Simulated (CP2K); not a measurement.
The system is TiRu.

```
Ru Ti
1.0
     3.06700    0.00000    0.00000
     0.00000    3.06700    0.00000
     0.00000    0.00000    3.06700
Ru Ti
1 1
Direct
  0.00000 0.00000 0.00000
  0.50000 0.50000 0.50000
```

Base run:

| Item | Value |
| --- | --- |
| Program | CP2K 2026.2 |
| Functional | LDA |
| Potentials or basis | POTENTIAL_UZH Ru GTH-PBE-q16, Ti GTH-PBE-q12; TZVP-MOLOPT-PBE-GTH basis |
| Density cutoff | 9184 eV |
| k mesh | 9 × 9 × 9 |
| Occupations | fermi-dirac, width 0.05 eV |
| Spin | no spin polarisation |

Its results: band gap on the k mesh none (metal or under the smearing width); pressure -7.9 GPa.

Task: After a change of settings the same cell gave: band gap on the k mesh none (metal or under the smearing width); pressure -3.0 GPa. Which change was it?
A. functional from LDA to PW91
B. functional from LDA to revPBE
C. functional from LDA to PBEsol
D. functional from LDA to MS2

Result: C.

PBEsol binds less tightly than LDA, so the same cell stands under more pressure.

Caveats: the potentials were made for another functional, which shifts forces and pressure; the basis of atomic orbitals isn't converged, which shifts pressures, moduli and gaps.

Runs at the PBE level aren't shown here.

Time and hardware: 6 timed runs behind this (inputs of 2 atoms) needed 63 s to 2.8 min of wall time each (median 67 s), on one thread of AMD EPYC 9R45 (Zen 5). Among them: revPBE single point, 63 s; LDA band structure, 64 s; PBEsol band structure, 68 s; MS2 band structure, 2.8 min. The times give a sense of scale, and aren't a controlled comparison. The hosts were shared, so the times are rough.
